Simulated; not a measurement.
The system is MnSe.

```
Se Mn
1.0
     0.00000    2.73429    2.73429
     2.73429    0.00000    2.73429
     2.73429    2.73429    0.00000
Se Mn
1 1
Direct
  0.50000 0.50000 0.50000
  0.00000 0.00000 0.00000
```

The cell is a database's computed one.

Program: an electronic-structure code. Alike in all runs: task band structure; potentials or basis built-in PAW; cell as given; k mesh 8 × 8 × 8; smearing fermi-dirac 0.05 eV. Hardware: 2 threads of Arm Neoverse V2, with other jobs on the host.

Problem. Order these runs on this cell by their wall time, lowest first.
A. level PBEsol; spin non-collinear, ferromagnetic start, SOC; cutoff (eV) 420
B. level r2SCAN; spin collinear, ferromagnetic start; cutoff (eV) 500
C. level LDA; spin collinear, ferromagnetic start; cutoff (eV) 420

Solution. C (5.4 s), B (11 s), A (44 s).

Caveats: a cell with one magnetic atom can't hold antiferromagnetic order, which such compounds often take; the magnetic or orbital state may not be the lowest (some runs).
